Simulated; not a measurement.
HgO: random displacements

Theory: DFT PBEsol, scalar-relativistic, plane waves, PAW. Settings: plane waves to 420 eV, k-mesh 9×9×4 (Γ-centred), Gaussian smearing 0.05 eV. Spin–orbit coupling is left out, which matters for the heavy elements here. No spin polarisation. Energies are free energies at this smearing, counted from the undisturbed cell; pressure is positive in compression.

Zero of the scan (as given, not relaxed at this level; this form isn't the usual structure):

```yaml
crystal:
  lattice:
    - [3.61499, 0.00000, 0.00000]
    - [-1.80749, 3.13067, 0.00000]
    - [0.00000, 0.00000, 8.83537]
  atoms:
    - { symbol: Hg, position: [0.24027, 0.24027, 0.50000] }
    - { symbol: Hg, position: [0.00000, 0.75973, 0.16667] }
    - { symbol: Hg, position: [0.75973, 0.00000, 0.83333] }
    - { symbol: O, position: [0.54061, 0.54061, 0.00000] }
    - { symbol: O, position: [0.00000, 0.45939, 0.66667] }
    - { symbol: O, position: [0.45939, 0.00000, 0.33333] }
```

The atoms are displaced (Å, in the unstrained cell):

```tsv
atom	ux	uy	uz
Hg1	-0.182	0.104	0.003
Hg2	0.127	-0.009	-0.102
Hg3	0.070	0.045	-0.053
O4	-0.077	-0.168	0.092
O5	-0.037	-0.004	0.027
O6	0.098	0.031	0.033
```

Strain (Voigt, engineering shear): (0.0039, 0.0107, -0.0333, 0.0454, 0.0060, 0.0988).

Task: What are the energy change, the stress and the forces?

Result: ΔE = 157.2 meV/atom; stress (xx, yy, zz, yz, xz, xy; compression positive) (-2.89, -0.51, 2.89, -2.84, -3.50, -3.51) GPa; gap on the mesh 0.92 eV.
```tsv
atom	Fx (eV/Å)	Fy	Fz
Hg1	2.69	-1.16	-3.33
Hg2	-0.02	-0.16	0.56
Hg3	-0.58	-3.12	3.16
O4	0.77	1.64	-0.75
O5	-1.45	2.62	0.22
O6	-1.42	0.17	0.13
```

Of two timed runs behind this (PBEsol single point; inputs of 6 atoms), the shorter needed 13 s of wall time and the longer 60 s, on 2 threads (processor not recorded). Launch command: `dft run input.yaml --threads 2 --pin off --max-ram 2560MiB --backend cpu --events-out ev --progress --plain --runs-dir out`. The program was a development build.
